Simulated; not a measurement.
**In2Pt, one cell by several methods**

```xyz
3
Lattice="0.0000 3.1820 3.1820 3.1820 0.0000 3.1820 3.1820 3.1820 0.0000" Properties=species:S:1:pos:R:3 pbc="T T T"
In    1.5910    1.5910    1.5910
In    4.7730    4.7730    4.7730
Pt    0.0000    0.0000    0.0000
```

Atoms are numbered in the order listed.

The cell is COD entry 9009697, as deposited and not checked against the literature; nothing was relaxed.

Spin–orbit coupling is left out, though it moves levels of the heavy atoms by tenths of an eV or more.

All numbers are computed: DFT, PBEsol, PAW with the program's default frozen-core files, scalar-relativistic; DFT, PBEsol, all-electron LAPW, scalar-relativistic.

For PAW: a Γ-centred 11×11×11 k mesh, Fermi–Dirac smearing of 0.08 eV, cutoff 420 eV, no spin polarisation; the PAW files were made with PBE, and the program remakes their frozen cores for this functional. LAPW targets a basis error of 1 meV/atom. The runs share mesh, smearing and spin set-up. Plane-wave (PAW) pressures include the program's estimate of the Pulay term.

Stress and pressure are positive in compression.

Levels count from the Fermi level.

PAW results:

| quantity | PAW |
| --- | --- |
| pressure (GPa) | 0.50 |
| highest filled level at X (eV) | -1.551 |
| lowest empty level at X (eV) | 1.581 |
| highest filled level at Γ (eV) | -2.831 |
| lowest empty level at Γ (eV) | 1.041 |

What does LAPW (all electrons) give for the same quantities?


```csv
quantity,LAPW
pressure (GPa),0.51
highest filled level at X (eV),-1.552
lowest empty level at X (eV),1.582
highest filled level at Γ (eV),-2.831
lowest empty level at Γ (eV),1.040
```

Timing: of two timed runs behind this (inputs of 3 atoms), the shorter took 22 s of wall time and the longer 41 s, on one thread of Intel Xeon 6975P-C (Granite Rapids). Launch command: `dft run input.yaml --threads 1 --pin off --max-ram 4096MiB --backend cpu --events-out ev --progress --plain --runs-dir out`. The hosts were shared, so the times are rough. The program was a development build.
